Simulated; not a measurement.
Runs of the program on NiI2. Symmetry: R-3m, No. 166, trigonal system. Conventional cell: a = 3.892 Å, b = 3.892 Å, c = 19.634 Å, α = 90.00°, β = 90.00°, γ = 120.00°. I (site symmetry 3m) has 3 Ni at 2.78 Å as nearest neighbours. Ni (site symmetry -3m) is surrounded by 6 I at 2.78 Å.

```csv
U,gap on the mesh (eV),pressure (GPa),moment (μB),largest force (eV/Å)
Ni d U = 1 eV,0.03,-3.0,1.97,0.98
Ni d U = 8 eV,1.33,-0.3,2.00,0.56
Ni d U = 5 eV,(c),-1.6,2.00,0.76
Ni d U = 2 eV,(a),-2.7,1.99,0.92
Ni d U = 3 eV,0.36,(b),2.00,0.87
```

Alike in all rows: task projected density of states; level PBEsol+U; potentials or basis built-in PAW; spin collinear, ferromagnetic start; cell as given; k mesh 8 × 8 × 8; cutoff (eV) 420; smearing fermi-dirac 0.05 eV.

**Question.** Estimate the missing entries.

**Answer.** (a) 0.20; (b) -2.3; (c) 0.69.

Caveats: the magnetic or orbital state may not be the lowest; spin-orbit coupling is left out, which moves the levels of the heavy elements; the PAW data sets come from PBE, with cores solved anew for the run's functional, which leaves a small shift of forces and pressure; the density of states is complete only up to the lowest level of the last band computed.

A k mesh can miss the band edges, and the runs leave out spin-orbit coupling on I.

Cost: 5 timed runs behind this (inputs of 3 atoms) took 39 to 94 s of wall time each (median 47 s), on 2 threads of Arm Neoverse V1. Launch command: `dft run input.yaml --threads 2 --pin off --max-ram 5632MiB --backend cpu --events-out ev --progress --plain --runs-dir out`. The hosts were shared, and the program was a development build.
